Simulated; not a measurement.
# KCu4Se3: properties at the relaxed cell

One table from this session's results is given with a row withheld; the runs are named, their logs left out.

Computed with an electronic-structure code (DFT PBE, scalar-relativistic, plane waves, PAW, unless a step's input says otherwise).

## The starting structure

The structure is tetragonal, space group P4/mmm (No. 123). Conventional cell: a = 4.021 Å, b = 4.021 Å, c = 9.919 Å, α = 90.00°, β = 90.00°, γ = 90.00°. Around K (site symmetry 4/mmm) lie 8 Se at 3.47 Å and 8 Cu at 3.91 Å. Around Cu (site symmetry 2mm) lie 4 Se at 2.43 to 2.57 Å. Se (site symmetry 4mm) is surrounded by 4 Cu at 2.43 Å and 4 K at 3.47 Å. Around Se (site symmetry 4/mmm) lie 8 Cu at 2.57 Å.

As a file:

```xyz
8
Lattice="4.0206 0.0000 0.0000 0.0000 4.0206 0.0000 0.0000 0.0000 9.9195" Properties=species:S:1:pos:R:3 pbc="T T T"
K     2.0103    2.0103    4.9597
Cu    2.0103    0.0000    1.6032
Cu    0.0000    2.0103    8.3163
Cu    2.0103    0.0000    8.3163
Cu    0.0000    2.0103    1.6032
Se    0.0000    0.0000    2.9767
Se    0.0000    0.0000    6.9428
Se    2.0103    2.0103    0.0000
```

It goes back to an entry of the Materials Project, which need not be the stable form.

It is the result of an earlier relaxation at this level (volume 20.04 Å³/atom; gap on the mesh: none (metal)).

The first run:

input.yaml reads:

```yaml
crystal:
  lattice:
    - [4.0206212403, 0.0, 0.0]
    - [0.0, 4.0206212403, 0.0]
    - [0.0, 0.0, 9.9194852046]
  atoms:
    - { symbol: K, position: [0.5, 0.5, 0.5] }
    - { symbol: Cu, position: [0.5, 0.0, 0.1616216752] }
    - { symbol: Cu, position: [0.0, 0.5, 0.8383783248] }
    - { symbol: Cu, position: [0.5, 0.0, 0.8383783248] }
    - { symbol: Cu, position: [0.0, 0.5, 0.1616216752] }
    - { symbol: Se, position: [0.0, 0.0, 0.3000821051] }
    - { symbol: Se, position: [0.0, 0.0, 0.6999178949] }
    - { symbol: Se, position: [0.5, 0.5, 0.0] }
basis:
  ecutwfc: 420
kpoints:
  mp_grid: { grid: [10, 10, 4] }
hamiltonian:
  xc: pbesol
scf:
  occupations: { method: gaussian, width: 0.1 }
output:
  forces: true
  stress: true
  eigenvalues: true
relax:
  adjacent_minimum: "off"
  f_tol: 0.005
  max_steps: 50
  cell: { stress_tol: 0.05 }
```

On the command line:

```
$ dft run input.yaml --threads 4 --pin off --max-ram 10240MiB --backend cpu --events-out ev --progress --plain --runs-dir out
```

Steps of the session up to this table: The cell under PBEsol; The cell under PBE+D3(BJ); The cell under LDA.

One of the session's tables, all rows but one given; the rest of the session is left out.

It belongs to the step «Relaxed cells side by side». 

| functional | a (Å) | b (Å) | c (Å) | volume (Å³/atom) |
| --- | --- | --- | --- | --- |
| PBE | 4.021 | 4.021 | 9.919 | 20.04 |
| PBEsol | ? | ? | ? | ? |
| PBE+D3(BJ) | 3.925 | 3.925 | 9.698 | 18.68 |
| LDA | 3.858 | 3.858 | 9.606 | 17.87 |

Q: Estimate the row for PBEsol from the others.

**Answer.** a (Å): 3.925; b (Å): 3.925; c (Å): 9.722; volume (Å³/atom): 18.73.

Spin polarisation is off in the runs that give these values; a magnetic solution could lie lower.

Wall time of the runs with 8 atoms in the input, where recorded: PBE cell relaxation, 59 s; PBEsol cell relaxation, 77 s; PBE+D3(BJ) cell relaxation, 2.1 min; LDA cell relaxation, 2.3 min. They ran on 4 threads of Intel Xeon at 2.7 GHz. This isn't a like-for-like benchmark. The hosts were shared, so the times are rough. The program was a development build.
